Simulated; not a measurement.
# EuZn2Sb2 (P-3m1): further runs

One crystal, EuZn2Sb2, is run at these levels: r2SCAN+D4, r2SCAN+rVV10; tasks: relaxation of cell and atoms.

All numbers are computed with an electronic-structure code; they aren't measurements. Logs are shortened: lines on timing, memory, paths and dates and some standing lists are left out, and cuts for length are marked.

## (1) The structure

It takes space group P-3m1 (No. 164, trigonal). The conventional cell has a = 4.511 Å, b = 4.511 Å, c = 7.523 Å, α = 90.00°, β = 90.00°, γ = 120.00°. Eu (site symmetry -3m) is surrounded by 6 Sb at 3.29 Å and 6 Zn at 3.77 Å. Sb (site symmetry 3m) has 4 Zn at 2.70 to 2.79 Å as nearest neighbours. Zn (site symmetry 3m) has 4 Sb at 2.70 to 2.79 Å as nearest neighbours.

The cell is a database's computed one.

## (2) Relaxation of cell and atoms, r2SCAN+D4, collinear spin, ferromagnetic start

input.yaml reads:

```yaml
crystal:
  lattice:
    - [4.5108652591, 0.0, 0.0]
    - [-2.2554326296, 3.9065239075, 0.0]
    - [0.0, 0.0, 7.52254615]
  atoms:
    - { symbol: Eu, position: [0.0, 0.0, 0.0], spin: 7.0 }
    - { symbol: Sb, position: [0.3333333333, 0.6666666667, 0.26742567] }
    - { symbol: Sb, position: [0.6666666667, 0.3333333333, 0.73257433] }
    - { symbol: Zn, position: [0.3333333333, 0.6666666667, 0.63849701] }
    - { symbol: Zn, position: [0.6666666667, 0.3333333333, 0.36150299] }
hamiltonian:
  xc: r2scan
  pseudopotentials: { kind: paw }
  dispersion: d4
magnetization:
  spin_polarized: true
kpoints:
  mp_grid: { grid: [7, 7, 4] }
scf:
  occupations: { method: fermi_dirac, width: 0.05 }
output:
  forces: true
  stress: true
  eigenvalues: true
  write_density: true
  write_potential: true
  elf: true
  volumetric_format: npy
relax:
  f_tol: 0.01
  max_steps: 40
  cell: { stress_tol: 0.05 }
```

Potentials or basis: built-in PAW.

On the command line:

```sh
> dft run input.yaml --threads 2 --pin off --max-ram 5632MiB --backend cpu --events-out ev --progress --plain --runs-dir out
```

Standard output:

```text
Warning: RAYON_NUM_THREADS=2 ignored (pool sized by the plan → 2); use --threads N
Engine: dft, x86_64-unknown-linux-gnu
Pseudopotentials: kind: paw
Pseudopotential: Eu, paw, valence charge 17, recommended cutoff 500 eV (meta_gga), Eu.paw
Pseudopotential: Sb, paw, valence charge 15, recommended cutoff 500 eV (meta_gga), Sb.paw
Pseudopotential: Zn, paw, valence charge 12, recommended cutoff 500 eV (meta_gga), Zn.paw
Functional definition: r2SCAN
  parameter k0 = 0.174
  parameter k1 = 0.065
  parameter a1 = 4.9479
  exchange = r2scan_x(k0 = k0, k1 = k1, a1 = a1)
  correlation = r2scan_c
Crystal: 5 atoms, lattice volume = 132.561 Å³
Basis set: ecut = 500 eV, 3369 PW (Γ), exchange–correlation on 144×144×240 points (64 copies of the dense FFT grid, shifted against one another)
Bands: 47, of which v1, the nominal top of the filled ones, is band 36 counted from 1 (35 counted from 0)
Symmetry: 12 space group operations
Space group: P-3m1 (ITA 164), of the structure as read, at distance tolerance 5.1e-5 Å
Magnetic group: BNS 164.85 (UNI 1315), of the structure as read, at distance tolerance 5.1e-5 Å
k-points: 28 of 196
Non-local potential: Eu, projectors of the file, l = 0: 3, l = 1: 2, l = 2: 2, l = 3: 3
Non-local potential: Sb, projectors of the file, l = 0: 2, l = 1: 2, l = 2: 2, l = 3: 2
Non-local potential: Zn, projectors of the file, l = 0: 2, l = 1: 2, l = 2: 3, l = 3: 1
PAW form: soft (Blöchl's): semilocal exchange-correlation on the pseudo side does not see the compensation charge
PAW frozen core: Eu, regenerated for the run's functional (the file was generated under x = pbe(κ = 0.804, μ = 0.2195149727645171), c = pbe(β = 0.06672455060314922))
PAW frozen core: Sb, regenerated for the run's functional (the file was generated under x = pbe(κ = 0.804, μ = 0.2195149727645171), c = pbe(β = 0.06672455060314922))
PAW frozen core: Zn, regenerated for the run's functional (the file was generated under x = pbe(κ = 0.804, μ = 0.2195149727645171), c = pbe(β = 0.06672455060314922))
PAW one-centre angular grid: Eu, 2702 points (default); XC on 160 Gauss nodes
PAW one-centre angular grid: Sb, 590 points (default); XC on 160 Gauss nodes
PAW one-centre angular grid: Zn, 590 points (default); XC on 261 of its mesh's 2673 points in the sphere
Initial density: superposition of atomic densities (chi_scale 0.1, normalization cell)
Starting moments: Σ|m| = 7 μB on 1 of 5 sites
Initial wavefunctions: pseudopotential atomic-orbital guess
Functional: x = r2scan, c = r2scan; τ floored in thin density (d = 2e-4 eV/Å³)
SCF iter   1: F=—  HF=-28432.169290 eV  |F-HF|=—  |Δ(HF+E_count)|=         —  Δρ=3.45e-2 (↑3.45e-2 ↓1.81e-2)  dr2=2.84e0  dr2_τ=4.51e-3  dr2_m=5.77e-1  M=6.936 μB ∫|m|=7.149 μB  β_m=1.00  ethr=3.10e-3  ⟨swp⟩=7.2  Hψ=10661  notcnv=0  defer=1
Mixer restart at iter 1: flushing history
preconditioner: auto → Kerker (q_TF=auto, 2.459 Å⁻¹)  [metal: Δε(μ)=0.039 eV  Ē_g=9.759 eV  σ=0.050 eV  W_gap=0.19  n_scr=34 (ndim 8)  ℏωp=21.9 eV  f_vac=0.016  D(μ)=4.42/eV (n_scr^D=34)]
spin=Collinear: Kerker preconditioning applied to the charge; magnetization (m = ρ↑ − ρ↓) channel mixes plain (no charge-response kernel on spin).
SCF iter   2: F=—  HF=-28432.602158 eV  |F-HF|=—  |Δ(HF+E_count)|=   4.33e-1  Δρ=1.21e-2 (↑1.21e-2 ↓1.18e-2)  dr2=1.47e0  dr2_τ=9.60e-3  dr2_m=1.84e-3  M=6.921 μB ∫|m|=7.155 μB  β_m=1.00  ethr=3.10e-3  ⟨swp⟩=3.0  Hψ=4953  notcnv=0  defer=149  κ⁻¹=1.0e0(r=1)
SCF iter   3: F=—  HF=-28432.958655 eV  |F-HF|=—  |Δ(HF+E_count)|=   3.56e-1  Δρ=8.40e-3 (↑8.40e-3 ↓8.06e-3)  dr2=7.21e-1  dr2_τ=1.43e-3  dr2_m=7.70e-4  M=6.935 μB ∫|m|=7.177 μB  β_m=1.00  ethr=2.06e-3  ⟨swp⟩=3.0  Hψ=3833  notcnv=0  defer=154  κ⁻¹=1.3e-1(r=2)
SCF iter   4: F=—  HF=-28433.380709 eV  |F-HF|=—  |Δ(HF+E_count)|=   4.22e-1  Δρ=4.31e-3 (↑4.31e-3 ↓2.37e-3)  dr2=1.20e-1  dr2_τ=3.43e-4  dr2_m=3.23e-3  M=6.958 μB ∫|m|=7.216 μB  β_m=1.00  ethr=1.02e-3  ⟨swp⟩=3.7  Hψ=5585  notcnv=0  defer=245  κ⁻¹=1.7e-2(r=3)
SCF iter   5: F=—  HF=-28433.417913 eV  |F-HF|=—  |Δ(HF+E_count)|=   3.72e-2  Δρ=3.63e-3 (↑3.63e-3 ↓2.26e-3)  dr2=9.29e-2  dr2_τ=1.47e-4  dr2_m=1.52e-3  M=6.959 μB ∫|m|=7.217 μB  β_m=1.00  ethr=1.69e-4  ⟨swp⟩=3.1  Hψ=4517  notcnv=0  defer=253  κ⁻¹=1.0e-3(r=4)
SCF iter   6: F=—  HF=-28433.423425 eV  |F-HF|=—  |Δ(HF+E_count)|=   5.51e-3  Δρ=2.23e-3 (↑2.23e-3 ↓2.06e-3)  dr2=5.90e-2  dr2_τ=1.22e-4  dr2_m=8.19e-5  M=6.960 μB ∫|m|=7.205 μB  β_m=1.00  ethr=1.31e-4  ⟨swp⟩=2.7  Hψ=3949  notcnv=0  defer=253  κ⁻¹=7.6e-4(r=5)
SCF iter   7: F=—  HF=-28433.392972 eV  |F-HF|=—  |Δ(HF+E_count)|=   3.05e-2  Δρ=2.09e-3 (↑2.09e-3 ↓9.46e-4)  dr2=7.48e-3  dr2_τ=8.55e-5  dr2_m=8.23e-4  M=6.961 μB ∫|m|=7.184 μB  β_m=1.00  ethr=8.32e-5  ⟨swp⟩=3.7  Hψ=5647  notcnv=0  defer=254  κ⁻¹=1.6e-4(r=6)
[... 100 lines left out ...]
SCF iter   4: F=—  HF=-28433.421421 eV  |F-HF|=—  |Δ(HF+E_count)|=  1.24e-10  Δρ=2.96e-7 (↑2.96e-7 ↓1.97e-7)  dr2=3.60e-10  dr2_τ=8.48e-12  dr2_m=1.54e-11  M=6.959 μB ∫|m|=7.176 μB  β_m=1.00  ethr=1.00e-12  ⟨swp⟩=2.0  Hψ=3832  notcnv=0  κ⁻¹=2.3e-3(r=3)
SCF iter   5: F=—  HF=-28433.421421 eV  |F-HF|=—  |Δ(HF+E_count)|=  1.38e-10  Δρ=2.59e-7 (↑2.59e-7 ↓1.73e-7)  dr2=3.03e-10  dr2_τ=6.27e-12  dr2_m=9.43e-12  M=6.959 μB ∫|m|=7.176 μB  β_m=1.00  ethr=1.00e-12  ⟨swp⟩=1.0  Hψ=2632  notcnv=0  κ⁻¹=6.0e-5(r=4)
SCF iter   6: F=—  HF=-28433.421421 eV  |F-HF|=—  |Δ(HF+E_count)|=  2.55e-10  Δρ=1.98e-7 (↑1.98e-7 ↓1.30e-7)  dr2=1.88e-10  dr2_τ=3.04e-12  dr2_m=4.79e-12  M=6.959 μB ∫|m|=7.176 μB  β_m=1.00  ethr=1.00e-12  ⟨swp⟩=1.0  Hψ=2632  notcnv=0  κ⁻¹=2.3e-5(r=5)
SCF iter   7: F=—  HF=-28433.421421 eV  |F-HF|=—  |Δ(HF+E_count)|=  2.98e-10  Δρ=9.73e-8 (↑9.73e-8 ↓5.73e-8)  dr2=4.94e-11  dr2_τ=1.83e-13  dr2_m=2.50e-12  M=6.959 μB ∫|m|=7.176 μB  β_m=1.00  ethr=1.00e-12  ⟨swp⟩=2.0  Hψ=4551  notcnv=0  κ⁻¹=3.5e-6(r=6)
SCF iter   8: F=—  HF=-28433.421421 eV  |F-HF|=—  |Δ(HF+E_count)|=  2.18e-11  Δρ=1.46e-7 (↑1.46e-7 ↓5.04e-8)  dr2=6.65e-11  dr2_τ=1.20e-13  dr2_m=7.48e-12  M=6.959 μB ∫|m|=7.176 μB  β_m=1.00  ethr=1.00e-12  ⟨swp⟩=1.0  Hψ=2632  notcnv=0  κ⁻¹=3.5e-6(r=7)
SCF iter   9: F=-28433.421421 eV  HF=-28433.421421 eV  |F-HF|=4.37e-11  |Δ(HF+E_count)|=  7.28e-12  Δρ=1.68e-7 (↑1.68e-7 ↓2.52e-8)  dr2=4.15e-11  dr2_τ=1.15e-13  dr2_m=6.90e-12  M=6.959 μB ∫|m|=7.176 μB  ethr=1.00e-12  ⟨swp⟩=5.9  Hψ=12643  notcnv=0
SCF 6 converged in 9 iterations: F = -28433.421421 eV  dr2 = 4.15e-11
relax step   6: F+E_penalty+E_count = -28433.42142055 eV  Δ(F+E_penalty+E_count) = +5.202e-6 eV  max|allowed force component| = 1.684e-3 eV/Å  Δτ_max = 0.0000 Å  P = -0.005 GPa  Ω = 130.115 Å³  stress off target by 5.96e-3 GPa  SCF on the basis re-selected at this cell (its energy is not comparable with the rows above)  (9 SCF iters)
basis re-selected at this cell: Δ(F+E_penalty+E_count) = +5.202e-6 eV, ΔP = -0.000 GPa vs the last step (what re-selecting the basis moved, of the pressure what is left beyond the Pulay correction that the steps carried, after the strain that the cell walked since its last selection, with what the two solves' SCF thresholds leave and, on support functions, any second-order correction that the steps lacked; it is no measure of the basis error at this ecutwfc). This SCF's stress stands 5.96e-3 GPa from its target on what of the cell is left free (relax.cell.stress_tol is 5.00e-2 GPa) and its largest allowed force component is 1.68e-3 eV/Å (relax.f_tol is 1.00e-2 eV/Å): within both
SCF converged after 9 iterations
Stability not checked: this state was not tested for a lower state beside it, because the mixer in use, unlike msr1, does not test its closes by its own steps (another_mixer; see scf.mixing.algorithm and scf.lower_state_search)
Magnetization: 6.9587 μB (38.9793 up, 32.0207 down)
Absolute magnetization: 7.1812 μB (∫|ρ↑−ρ↓|, with the PAW one-centre terms)
Spin contamination: 0.0361 ħ² per cell (⟨S²⟩ above its minimum at these occupations)
Per-site moments (μB) at R_I (Å): [(6.8748766401289645, 1.3453631049860477), (-0.0258153591064164, 1.110613397215338), (-0.025815359106415917, 1.110613397215338), (-0.005519509478452653, 1.110613397215338), (-0.005519509478452592, 1.110613397215338)]
Free energy (F): -28433.421421 eV
Harris-Foulkes:  -28433.421421 eV  (|F-HF|=4.37e-11)
Internal energy: -28433.411262 eV  (E = F + TS)
E sigma→0 (E₀):  -28433.416341 eV
Entropy (-TS):   -0.010159 eV (-2.032 meV/atom)
Fermi energy:    10.076558 eV
--- Per-component energies (eV) ---
  E_band       = -315.777907
  E_kinetic    = 1027.143557
  E_local      = -8790.709312  (includes V_loc(G=0)·N_el)
  E_nonlocal   = 2436.591839
  E_hartree    = 3788.490869
  E_xc         = -674.037672
  E_vxc        = -538.773319  (∫ρ·V_xc dr)
  E_paw        = -19313.917380  (= ΣΔE_a)
  E_vpaw       = -2059.779406  (= ΣTr[D̂ρ^β])
  E_aug_tail   = -0.000100  (compensation charges beyond the density's cutoff)
  E_vtau       = 32.766802  (kinetic-family band-sum trace: ∫τ·v_τ [+ j·A + Jᵃ·Aᵃ] dr)
  E_ewald      = -6907.286516
  E_disp       = -0.614127  (pairwise vdW)
  E_core_change = 0.927580  (= ΣΔE_core)
  E_smearing   = -0.010159  (= −TS)
  E_closure    = 0.000000  (closes the sum)
  Σ components = -28433.421421   (vs F -28433.421421, Δ=0.00e0)
--- Forces (eV/Å), atoms counted from 1 ---
  atom   1  Eu     0.00000000     0.00000000     0.00000000
  atom   2  Sb     0.00000000    -0.00000000    -0.00025420
  atom   3  Sb     0.00000000     0.00000000     0.00025420
  atom   4  Zn     0.00000000    -0.00000000     0.00168366
  atom   5  Zn     0.00000000     0.00000000    -0.00168366
  max |Σ_I F_I| component: 1.85e-17 eV/Å
--- Stress (GPa, compression-positive) ---
       -0.004923       0.000000      -0.000000
        0.000000      -0.004923       0.000000
       -0.000000       0.000000      -0.005960
  P = ⅓ Tr σ = -0.0053 GPa (-0.053 kbar)
--- Band table (eV; the first three rows and the last of 56) ---
  k-point 0 ↑: bands = ["-32.7794", "-19.4533", "-19.4533", "-19.4529", "-19.4529", "-19.4171", "-19.4166", "-19.4136", "-19.4136", "-19.4119", "-19.4119", "-11.0556", "-10.9422", "-10.9422", "-1.4974", "-0.2220", "1.9777", "1.9777", "2.0181", "2.0181", "2.1487", "2.1487", "2.2113", "2.2917", "2.2917", "2.3135", "4.6248", "8.1851", "8.1851", "9.1939", "9.2521", "9.2521", "9.5898", "9.7021", "9.7021", "9.7571", "9.8750", "10.3757", "10.3757", "10.5717", "11.2466", "11.6112", "11.7910", "11.7910", "12.6446", "12.6446", "13.6032"]
  k-point 1 ↑: bands = ["-32.7794", "-19.4539", "-19.4539", "-19.4523", "-19.4523", "-19.4170", "-19.4166", "-19.4134", "-19.4134", "-19.4121", "-19.4121", "-11.0559", "-10.9422", "-10.9422", "-1.3745", "-0.4103", "1.9748", "1.9748", "2.0205", "2.0205", "2.1505", "2.1505", "2.1828", "2.2268", "2.2900", "2.2900", "5.1882", "8.3271", "8.3271", "8.5470", "9.1108", "9.1108", "9.5548", "9.7043", "9.7043", "9.7571", "9.7607", "10.0096", "10.1095", "10.1095", "11.6028", "11.8290", "11.8290", "12.5173", "13.0128", "13.0128", "13.9856"]
  k-point 2 ↑: bands = ["-32.7794", "-19.4542", "-19.4542", "-19.4520", "-19.4520", "-19.4169", "-19.4167", "-19.4130", "-19.4130", "-19.4125", "-19.4125", "-11.0563", "-10.9422", "-10.9422", "-1.1776", "-0.6714", "1.9721", "1.9721", "2.0227", "2.0227", "2.1083", "2.1523", "2.1523", "2.2172", "2.2882", "2.2882", "6.0062", "7.5254", "8.6774", "8.6774", "8.7346", "8.7346", "9.6510", "9.7065", "9.7065", "9.7488", "9.7571", "9.8165", "9.9448", "9.9448", "11.6300", "11.7544", "11.7544", "13.0699", "13.8283", "13.8283", "14.1107"]
  k-point 27 ↓: bands = ["-29.0817", "-19.4585", "-19.4576", "-19.4572", "-19.4551", "-19.4235", "-19.4233", "-19.4212", "-19.4200", "-19.4196", "-19.4187", "-8.4202", "-8.3833", "-8.3704", "-0.2091", "0.0195", "2.0843", "2.0873", "2.0896", "2.1123", "2.1268", "2.1505", "2.1677", "2.2496", "2.4071", "2.5518", "4.4457", "4.7186", "6.2616", "7.0499", "7.7212", "8.2506", "11.6750", "11.7481", "13.4486", "13.9106", "14.0188", "14.6579", "14.9873", "15.5056", "15.9303", "15.9338", "16.0716", "16.0836", "16.1665", "16.1871", "16.2655"]
--- Relaxed structure (4 steps of the walk, 4 accepted, 2 SCFs on fresh bases) ---
  F+E_penalty+E_count = -28433.42142055 eV   max|allowed force component| = 1.684e-3 eV/Å   (the final SCF, on the basis selected at the relaxed cell)
  cell:  # Å, volume = 130.1149 Å³
    - [4.493717369042976, 2.875764519207598e-11, 2.8397320041387972e-33]
    - [-2.246858684546393, 3.89167339900421, 8.426716489835254e-34]
    - [4.735680147251629e-33, 4.356825735471498e-33, 7.440203170220709]
  atoms:
    - { symbol: Eu, position: [-4.4193334366206825e-35, -5.423038458238864e-35, 8.236092143148846e-84] }
    - { symbol: Sb, position: [0.33333333333333326, 0.6666666666666664, 0.2656369130431847] }
    - { symbol: Sb, position: [0.6666666666666666, 0.3333333333333332, 0.7343630869568151] }
    - { symbol: Zn, position: [0.33333333333333326, 0.6666666666666664, 0.6376446057247704] }
    - { symbol: Zn, position: [0.6666666666666666, 0.3333333333333332, 0.3623553942752294] }
```

Wall time 93 s (2 threads of Intel Xeon 6975P-C (Granite Rapids), shared host); peak memory 1.1 GiB.

Results:

```
Free energy                            : -28433.4214 eV
Relaxed volume                         : 26.02 Å³/atom
Relaxed cell                           : a = 4.494 Å, b = 4.494 Å, c = 7.440 Å, α = 90.00°, β = 90.00°, γ = 120.00°
Space group after relaxing (to 0.05 Å) : P-3m1 (No. 164)
Energy gained by relaxing              : 1.6 meV/atom
Ionic steps                            : 6
Pressure after relaxing                : 0.0 GPa
Band gap on the k mesh                 : none (metal or under the smearing width)
Net moment                             : 6.96 μB per cell
Absolute moment                        : 7.18 μB per cell
Site moments                           : Eu +6.87; Sb -0.03; Zn -0.01 μB
```

Step by step:
| step | energy change (eV) | largest force (eV/Å) | volume (Å³) |
| --- | --- | --- | --- |
| 1 | 0.0000 | 0.0260 | 132.56 |
| 2 | -0.0070 | 0.0178 | 129.21 |
| 3 | -0.0084 | 0.0024 | 130.16 |
| 4 | -0.0078 | 0.0024 | 130.16 |
| 5 | -0.0079 | 0.0017 | 130.11 |
| 6 | -0.0078 | 0.0017 | 130.11 |

Final structure:
```
CELL_PARAMETERS angstrom
4.49372 0.00000 0.00000
-2.24686 3.89167 0.00000
0.00000 0.00000 7.44020
ATOMIC_POSITIONS crystal
Eu 0.00000 0.00000 0.00000
Sb 0.33333 0.66667 0.26564
Sb 0.66667 0.33333 0.73436
Zn 0.33333 0.66667 0.63764
Zn 0.66667 0.33333 0.36236
```

Levels at points of the mesh, in eV from the Fermi level:
Spin up:
```
            k point  band 36  band 37  band 38  band 39  band 40  band 41  band 42  band 43
 (0.00, 0.00, 0.00)    -0.32    -0.20     0.30     0.30     0.50     1.17     1.53     1.71
(0.00, 0.00, -0.50)    -0.33    -0.32    -0.26    -0.13    -0.13     1.55     1.68     1.68
```
Spin down:
```tsv
k point	band 28	band 29	band 30	band 31	band 32	band 33	band 34	band 35	band 36	band 37
(0.00, 0.00, 0.00)	-1.79	-1.79	-0.33	-0.30	-0.30	-0.17	1.55	1.84	2.30	2.30
(0.00, 0.00, -0.50)	-2.33	-1.27	-1.27	-1.16	-1.16	-0.21	1.42	2.24	2.24	3.78
```

Caveat: the magnetic or orbital state may not be the lowest; the plane-wave basis is chosen anew once the cell has moved, so the energies of steps on either side of that aren't comparable; spin-orbit coupling is left out, which moves the levels of the heavy elements; a cell with one magnetic atom can't hold antiferromagnetic order, which such compounds often take; without U or exact exchange the f levels are misplaced, which can close gaps and shift moments and volumes; pairwise dispersion overbinds metals, which lowers pressure and volume; the PAW data sets come from PBE, with cores solved anew for the run's functional, which leaves a small shift of forces and pressure.

[end of part 1 of 2]
